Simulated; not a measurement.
# RbCl: further runs on the relaxed cell, part 2 of 4

Aim: for RbCl, compute bands, density of states and charges and relax it again with other functionals.

DFT PBE, scalar-relativistic, plane waves, PAW. Earlier steps stand in the parts before. Steps at another level of theory say so in their titles or inputs.

### 3 Relaxing with PBEsol

File input.yaml:

```yaml
crystal:
  lattice:
    - [4.0004256128, 0.0, 0.0]
    - [0.0, 4.0004256128, 0.0]
    - [0.0, 0.0, 4.0004256128]
  atoms:
    - { symbol: Rb, position: [0.0, 0.0, 0.0] }
    - { symbol: Cl, position: [0.5, 0.5, 0.5] }
basis:
  ecutwfc: 420
kpoints:
  mp_grid: { grid: [6, 6, 6] }
hamiltonian:
  xc: pbesol
scf:
  occupations: { method: gaussian, width: 0.02 }
output:
  forces: true
  stress: true
  eigenvalues: true
relax:
  adjacent_minimum: "off"
  f_tol: 0.005
  max_steps: 50
  cell: { stress_tol: 0.05 }
```

The run is started by

```sh
$ dft run input.yaml --threads 1 --pin off --max-ram 2560MiB --backend cpu --events-out ev --progress --plain --runs-dir out
```

The log of the run:

```text
Warning: RAYON_NUM_THREADS=1 ignored (pool sized by the plan → 1); use --threads N
Engine: dft, aarch64-unknown-linux-gnu
Pseudopotentials: kind: paw
Pseudopotential: Rb, paw, valence charge 9, recommended cutoff 420 eV (normal), Rb.paw
Pseudopotential: Cl, paw, valence charge 7, recommended cutoff 420 eV (normal), Cl.paw
Functional definition: PBEsol
  exchange = pbesol_x
  correlation = pbesol_c
Crystal: 2 atoms, lattice volume = 64.020 Å³
Basis set: ecut = 420 eV, 1237 PW (Γ), exchange–correlation on 54×54×54 points (8 copies of the dense FFT grid, shifted against one another)
Bands: 12, of which v1, the nominal top of the filled ones, is band 8 counted from 1 (7 counted from 0)
Symmetry: 48 space group operations
Space group: Pm-3m (ITA 221), of the structure as read, at distance tolerance 4.0e-5 Å
k-points: 20 of 216
Non-local potential: Rb, projectors of the file, l = 0: 3, l = 1: 2, l = 2: 2
Non-local potential: Cl, projectors of the file, l = 0: 2, l = 1: 2, l = 2: 2
PAW form: soft (Blöchl's): semilocal exchange-correlation on the pseudo side does not see the compensation charge
PAW frozen core: Rb, regenerated for the run's functional, and the local potential with it (the file was generated under x = pbe(κ = 0.804, μ = 0.2195149727645171), c = pbe(β = 0.06672455060314922))
PAW frozen core: Cl, regenerated for the run's functional, and the local potential with it (the file was generated under x = pbe(κ = 0.804, μ = 0.2195149727645171), c = pbe(β = 0.06672455060314922))
PAW one-centre angular grid: Rb, 110 points (default); XC on 64 Gauss nodes
PAW one-centre angular grid: Cl, 110 points (default); XC on 64 Gauss nodes
Initial density: superposition of atomic densities (neutral atoms: chi_scale 0, normalization atom), corrected by the library's trained network
Initial wavefunctions: pseudopotential atomic-orbital guess
Functional: x = pbesol(κ = 0.804, μ = 0.12345679012345678), c = pbesol(β = 0.046)
SCF iter   1: F=—  HF=-4281.592748 eV  |F-HF|=—  |Δ(HF+E_count)|=         —  Δρ=3.40e-3  dr2=1.21e-2  ethr=1.77e-3  ⟨swp⟩=8.7  Hψ=1730  notcnv=0
preconditioner: auto → none  [insulator: Δε(μ)=4.487 eV  Ē_g=13.662 eV  σ=0.020 eV  W_gap=1.00  n_scr=6 (ndim 8)  ℏωp=17.4 eV  f_vac=0.000  D(μ)=0.00/eV (n_scr^D=0)  ε∞_Penn≈2.6]
SCF iter   2: F=—  HF=-4281.589807 eV  |F-HF|=—  |Δ(HF+E_count)|=   2.94e-3  Δρ=1.10e-3  dr2=5.42e-4  ethr=7.59e-5  ⟨swp⟩=2.9  Hψ=629  notcnv=0
SCF iter   3: F=—  HF=-4281.589717 eV  |F-HF|=—  |Δ(HF+E_count)|=   8.97e-5  Δρ=4.63e-4  dr2=8.34e-5  ethr=3.39e-6  ⟨swp⟩=2.0  Hψ=312  notcnv=0
SCF iter   4: F=—  HF=-4281.589744 eV  |F-HF|=—  |Δ(HF+E_count)|=   2.74e-5  Δρ=7.73e-5  dr2=2.86e-6  ethr=5.21e-7  ⟨swp⟩=2.0  Hψ=379  notcnv=0
iter 5 did not close the SCF: its close was put off for the readings that it lacked (scf_convergence_deferred on its scf_iter line)
SCF iter   5: F=-4281.589746 eV  HF=-4281.589746 eV  |F-HF|=5.46e-8  |Δ(HF+E_count)|=   1.25e-6  Δρ=7.12e-6  dr2=2.49e-8  ethr=1.79e-8  ⟨swp⟩=2.6  Hψ=413  notcnv=0
SCF iter   6: F=-4281.589746 eV  HF=-4281.589746 eV  |F-HF|=2.57e-10  |Δ(HF+E_count)|=   6.11e-8  Δρ=6.25e-7  dr2=1.78e-10  ethr=1.56e-10  ⟨swp⟩=2.9  Hψ=900  notcnv=0
SCF 1 converged in 6 iterations: F = -4281.589746 eV  dr2 = 1.78e-10
relax step   1: F+E_penalty+E_count = -4281.58974560 eV  Δ(F+E_penalty+E_count) = +0.000e0 eV  max|allowed force component| = 8.332e-30 eV/Å  Δτ_max = 0.0000 Å  P = -1.389 GPa  Ω = 64.020 Å³  (6 SCF iters, dr2 threshold 1.00e-7 eV, accepted)
Crystal: 2 atoms, lattice volume = 61.845 Å³
Basis set: ecut = 420 eV, 1213 PW (Γ), exchange–correlation on 54×54×54 points (8 copies of the dense FFT grid, shifted against one another)
Initial density: handed on by an earlier stage of this run
Initial wavefunctions: those handed on with the density
iter 1 solved again at ethr=7.93e-6 eV; its pass at ethr=3.10e-3 eV (dr2=1.27e-3 eV) is discarded
SCF iter   1: F=—  HF=-4281.606000 eV  |F-HF|=—  |Δ(HF+E_count)|=         —  Δρ=9.00e-4  dr2=1.27e-3  ethr=7.93e-6  ⟨swp⟩=1.9  Hψ=1856  notcnv=0
preconditioner: auto → none  [insulator: Δε(μ)=4.669 eV  Ē_g=13.770 eV  σ=0.020 eV  W_gap=1.00  n_scr=6 (ndim 8)  ℏωp=17.7 eV  f_vac=0.000  D(μ)=0.00/eV (n_scr^D=0)  ε∞_Penn≈2.6]
SCF iter   2: F=—  HF=-4281.605517 eV  |F-HF|=—  |Δ(HF+E_count)|=   4.83e-4  Δρ=4.76e-4  dr2=1.10e-4  ethr=7.93e-6  ⟨swp⟩=3.1  Hψ=455  notcnv=0
SCF iter   3: F=—  HF=-4281.605496 eV  |F-HF|=—  |Δ(HF+E_count)|=   2.13e-5  Δρ=1.78e-4  dr2=1.53e-5  ethr=6.86e-7  ⟨swp⟩=2.0  Hψ=320  notcnv=0
SCF iter   4: F=-4281.605493 eV  HF=-4281.605493 eV  |F-HF|=1.18e-7  |Δ(HF+E_count)|=   2.57e-6  Δρ=1.88e-5  dr2=1.90e-7  ethr=1.25e-9  ⟨swp⟩=5.2  Hψ=1560  notcnv=0
SCF 2 converged in 4 iterations: F = -4281.605493 eV  dr2 = 1.90e-7
relax step   2: F+E_penalty+E_count = -4281.60549350 eV  Δ(F+E_penalty+E_count) = -1.575e-2 eV  max|allowed force component| = 2.856e-31 eV/Å  Δτ_max = 0.0000 Å  P = -0.909 GPa  Ω = 61.845 Å³  energy of the carried Pulay correction = +1.948e-5 eV  (4 SCF iters, dr2 threshold 2.00e-7 eV, accepted)
Crystal: 2 atoms, lattice volume = 58.107 Å³
Basis set: ecut = 420 eV, 1141 PW (Γ), exchange–correlation on 54×54×54 points (8 copies of the dense FFT grid, shifted against one another)
iter 1 solved again at ethr=2.09e-5 eV; its pass at ethr=3.10e-3 eV (dr2=3.34e-3 eV) is discarded
SCF iter   1: F=—  HF=-4281.615792 eV  |F-HF|=—  |Δ(HF+E_count)|=         —  Δρ=1.54e-3  dr2=3.44e-3  ethr=2.09e-5  ⟨swp⟩=1.6  Hψ=1878  notcnv=0
preconditioner: auto → none  [insulator: Δε(μ)=4.916 eV  Ē_g=13.914 eV  σ=0.020 eV  W_gap=1.00  n_scr=6 (ndim 8)  ℏωp=18.2 eV  f_vac=0.000  D(μ)=0.00/eV (n_scr^D=0)  ε∞_Penn≈2.7]
SCF iter   2: F=—  HF=-4281.614481 eV  |F-HF|=—  |Δ(HF+E_count)|=   1.31e-3  Δρ=8.37e-4  dr2=3.05e-4  ethr=2.09e-5  ⟨swp⟩=3.9  Hψ=491  notcnv=0
SCF iter   3: F=—  HF=-4281.614404 eV  |F-HF|=—  |Δ(HF+E_count)|=   7.65e-5  Δρ=3.17e-4  dr2=4.39e-5  ethr=1.91e-6  ⟨swp⟩=2.0  Hψ=312  notcnv=0
SCF iter   4: F=—  HF=-4281.614409 eV  |F-HF|=—  |Δ(HF+E_count)|=   4.89e-6  Δρ=3.57e-5  dr2=6.06e-7  ethr=2.74e-7  ⟨swp⟩=2.6  Hψ=400  notcnv=0
SCF iter   5: F=-4281.614410 eV  HF=-4281.614410 eV  |F-HF|=5.52e-8  |Δ(HF+E_count)|=   3.88e-7  Δρ=8.37e-6  dr2=2.41e-8  ethr=1.25e-9  ⟨swp⟩=6.8  Hψ=1276  notcnv=0
SCF 3 converged in 5 iterations: F = -4281.614410 eV  dr2 = 2.41e-8
relax step   3: F+E_penalty+E_count = -4281.61440974 eV  Δ(F+E_penalty+E_count) = -8.916e-3 eV  max|allowed force component| = 4.207e-30 eV/Å  Δτ_max = 0.0000 Å  P = +0.220 GPa  Ω = 58.107 Å³  energy of the carried Pulay correction = +5.456e-5 eV  (5 SCF iters, dr2 threshold 2.00e-7 eV, accepted)
Crystal: 2 atoms, lattice volume = 58.711 Å³
Basis set: ecut = 420 eV, 1189 PW (Γ), exchange–correlation on 54×54×54 points (8 copies of the dense FFT grid, shifted against one another)
iter 1 solved again at ethr=6.89e-7 eV; its pass at ethr=3.10e-3 eV (dr2=1.10e-4 eV) is discarded
SCF iter   1: F=—  HF=-4281.614864 eV  |F-HF|=—  |Δ(HF+E_count)|=         —  Δρ=2.46e-4  dr2=9.00e-5  ethr=6.89e-7  ⟨swp⟩=2.0  Hψ=1801  notcnv=0
preconditioner: auto → none  [insulator: Δε(μ)=4.952 eV  Ē_g=13.911 eV  σ=0.020 eV  W_gap=1.00  n_scr=6 (ndim 8)  ℏωp=18.1 eV  f_vac=0.000  D(μ)=0.00/eV (n_scr^D=0)  ε∞_Penn≈2.7]
SCF iter   2: F=—  HF=-4281.614831 eV  |F-HF|=—  |Δ(HF+E_count)|=   3.34e-5  Δρ=1.33e-4  dr2=7.82e-6  ethr=5.63e-7  ⟨swp⟩=2.8  Hψ=376  notcnv=0
SCF iter   3: F=—  HF=-4281.614829 eV  |F-HF|=—  |Δ(HF+E_count)|=   2.05e-6  Δρ=4.94e-5  dr2=1.12e-6  ethr=4.89e-8  ⟨swp⟩=2.0  Hψ=316  notcnv=0
SCF iter   4: F=-4281.614829 eV  HF=-4281.614829 eV  |F-HF|=2.44e-9  |Δ(HF+E_count)|=   2.68e-7  Δρ=7.24e-6  dr2=2.51e-8  ethr=7.60e-10  ⟨swp⟩=4.0  Hψ=1296  notcnv=0
SCF 4 converged in 4 iterations: F = -4281.614829 eV  dr2 = 2.51e-8
relax step   4: F+E_penalty+E_count = -4281.61482866 eV  Δ(F+E_penalty+E_count) = -4.189e-4 eV  max|allowed force component| = 1.972e-30 eV/Å  Δτ_max = 0.0000 Å  P = +0.007 GPa  Ω = 58.711 Å³  energy of the carried Pulay correction = +4.874e-5 eV  (4 SCF iters, dr2 threshold 1.22e-7 eV, accepted)
Initial wavefunctions: pseudopotential atomic-orbital guess (no wavefunctions were taken with the density)
iter 1 solved again at ethr=2.09e-6 eV; its pass at ethr=3.10e-3 eV (dr2=3.35e-4 eV) is discarded
SCF iter   1: F=—  HF=-4281.614779 eV  |F-HF|=—  |Δ(HF+E_count)|=         —  Δρ=2.29e-5  dr2=5.66e-8  ethr=2.09e-6  ⟨swp⟩=3.1  Hψ=2338  notcnv=0
eigensolver tolerance schedule: the retry pair's looser diagonalisation over-reported the residual by 5915.32 of it (diagonalisation noise at an unbounded share of the residual, at the tolerance the schedule requests for it); recorded, not acted on — ethr = c·dr2/N_el stays at c = 1.0e-1
preconditioner: auto → none  [insulator: Δε(μ)=4.941 eV  Ē_g=13.908 eV  σ=0.020 eV  W_gap=1.00  n_scr=6 (ndim 8)  ℏωp=18.1 eV  f_vac=0.000  D(μ)=0.00/eV (n_scr^D=0)  ε∞_Penn≈2.7]
SCF iter   2: F=—  HF=-4281.614785 eV  |F-HF|=—  |Δ(HF+E_count)|=   6.18e-6  Δρ=1.11e-5  dr2=1.32e-8  ethr=3.54e-10  ⟨swp⟩=2.9  Hψ=521  notcnv=0
SCF iter   3: F=—  HF=-4281.614785 eV  |F-HF|=—  |Δ(HF+E_count)|=   3.68e-8  Δρ=3.03e-6  dr2=6.36e-9  ethr=8.27e-11  ⟨swp⟩=2.0  Hψ=400  notcnv=0
SCF iter   4: F=—  HF=-4281.614785 eV  |F-HF|=—  |Δ(HF+E_count)|=   1.12e-9  Δρ=5.16e-7  dr2=1.90e-10  ethr=3.97e-11  ⟨swp⟩=2.0  Hψ=316  notcnv=0
SCF iter   5: F=-4281.614785 eV  HF=-4281.614785 eV  |F-HF|=8.19e-12  |Δ(HF+E_count)|=  4.27e-11  Δρ=1.55e-7  dr2=4.21e-12  ethr=1.00e-12  ⟨swp⟩=5.0  Hψ=1253  notcnv=0
SCF 5 converged in 5 iterations: F = -4281.614785 eV  dr2 = 4.21e-12
relax step   5: F+E_penalty+E_count = -4281.61478491 eV  Δ(F+E_penalty+E_count) = +4.375e-5 eV  max|allowed force component| = 1.512e-30 eV/Å  Δτ_max = 0.0000 Å  P = +0.007 GPa  Ω = 58.711 Å³  stress off target by 7.01e-3 GPa  SCF on the basis re-selected at this cell (its energy is not comparable with the rows above)  (5 SCF iters)
basis re-selected at this cell: Δ(F+E_penalty+E_count) = +4.375e-5 eV, ΔP = -0.000 GPa vs the last step (what re-selecting the basis moved, of the pressure what is left beyond the Pulay correction that the steps carried, after the strain that the cell walked since its last selection, with what the two solves' SCF thresholds leave and, on support functions, any second-order correction that the steps lacked; it is no measure of the basis error at this ecutwfc). This SCF's stress stands 7.01e-3 GPa from its target on what of the cell is left free (relax.cell.stress_tol is 5.00e-2 GPa) and its largest allowed force component is 1.51e-30 eV/Å (relax.f_tol is 5.00e-3 eV/Å): within both
SCF converged after 5 iterations
Free energy (F): -4281.614785 eV
Harris-Foulkes:  -4281.614785 eV  (|F-HF|=8.19e-12)
Internal energy: -4281.614785 eV  (E = F + TS)
E sigma→0 (E₀):  -4281.614785 eV
Fermi energy:    5.315038 eV
--- Per-component energies (eV) ---
  E_band       = -82.957959
  E_kinetic    = 354.513952
  E_local      = -697.702054  (includes V_loc(G=0)·N_el)
  E_nonlocal   = 203.529641
  E_hartree    = 175.488081
  E_xc         = -236.129407
  E_vxc        = -258.848318  (∫ρ·V_xc dr)
  E_paw        = -3211.060602  (= ΣΔE_a)
  E_vpaw       = -35.427458  (= ΣTr[D̂ρ^β])
  E_aug_tail   = 0.000091  (compensation charges beyond the density's cutoff)
  E_ewald      = -870.456590
  E_core_change = 0.202103  (= ΣΔE_core)
  E_smearing   = -0.000000  (= −TS)
  E_closure    = -0.000000  (closes the sum)
  Σ components = -4281.614785   (vs F -4281.614785, Δ=0.00e0)
--- Forces (eV/Å), atoms counted from 1 ---
  atom   1  Rb     0.00000000    -0.00000000     0.00000000
  atom   2  Cl     0.00000000    -0.00000000     0.00000000
  max |Σ_I F_I| component: 3.29e-30 eV/Å
--- Stress (GPa, compression-positive) ---
        0.007010      -0.000000      -0.000000
       -0.000000       0.007010      -0.000000
       -0.000000      -0.000000       0.007010
  P = ⅓ Tr σ = 0.0070 GPa (0.070 kbar)
--- Band table (eV; the first three rows and the last of 20) ---
  k-point 0: bands = ["-21.5789", "-9.5829", "-5.4865", "-5.4865", "-5.4865", "2.7555", "2.7555", "2.7555", "7.7854", "8.9120", "8.9120", "13.8811"]
  k-point 1: bands = ["-21.5683", "-9.5903", "-5.5526", "-5.4660", "-5.4660", "2.2769", "2.7232", "2.7232", "8.4702", "9.1435", "9.5552", "13.7082"]
  k-point 2: bands = ["-21.5467", "-9.6096", "-5.6658", "-5.4245", "-5.4245", "1.5176", "2.6560", "2.6560", "9.7837", "9.9207", "10.8644", "13.4669"]
  k-point 19: bands = ["-21.4608", "-9.2351", "-5.8507", "-5.8507", "-5.8507", "1.5091", "1.5091", "1.5091", "12.5072", "12.5072", "12.5072", "12.6970"]
--- Relaxed structure (4 steps of the walk, 4 accepted, 1 SCFs on fresh bases) ---
  F+E_penalty+E_count = -4281.61478491 eV   max|allowed force component| = 1.512e-30 eV/Å   (the final SCF, on the basis selected at the relaxed cell)
  cell:  # Å, volume = 58.7111 Å³
    - [3.8866308756653574, 1.4925957069001078e-33, 3.209883240645393e-34]
    - [1.4925957069001078e-33, 3.8866308756653574, -3.851859888774472e-34]
    - [-8.345696425678021e-34, -3.851859888774472e-34, 3.886630875665358]
  atoms:
    - { symbol: Rb, position: [3.7947795641907875e-46, 1.2537272402941104e-36, 1.0029817922294501e-36] }
    - { symbol: Cl, position: [0.49999999999999994, 0.49999999999999994, 0.49999999999999994] }
```

Run time: 7 s. Hardware: 1 thread of an Arm CPU, shared host; peak memory 0.29 GiB.

Step by step:

```csv
step,energy from step 1 (eV/cell),largest force component (eV/Å),pressure (GPa),volume (Å³)
1,0.0000,0.0000,-1.39,64.02
2,-0.0157,0.0000,-0.91,61.84
3,-0.0247,0.0000,0.22,58.11
4,-0.0251,0.0000,0.01,58.71
5,-0.0250,0.0000,0.01,58.71
```

Step 1 is the start. Step 5 repeats the geometry before it on a plane-wave basis chosen anew for that cell, so its energy need not be comparable with the rows above.

|  | before | after | change |
| --- | --- | --- | --- |
| a (Å) | 4.000 | 3.887 | -2.8 % |
| b (Å) | 4.000 | 3.887 | -2.8 % |
| c (Å) | 4.000 | 3.887 | -2.8 % |
| volume (Å³/atom) | 32.01 | 29.36 | -8.3 % |
| shortest distance (Å) | 3.464 | 3.366 | -2.8 % |
| space group (0.01 Å) | Pm-3m | Pm-3m | same |

The run keeps the 48 symmetry operations of the start, so it could not have lowered the symmetry.

[end of part 2 of 4]
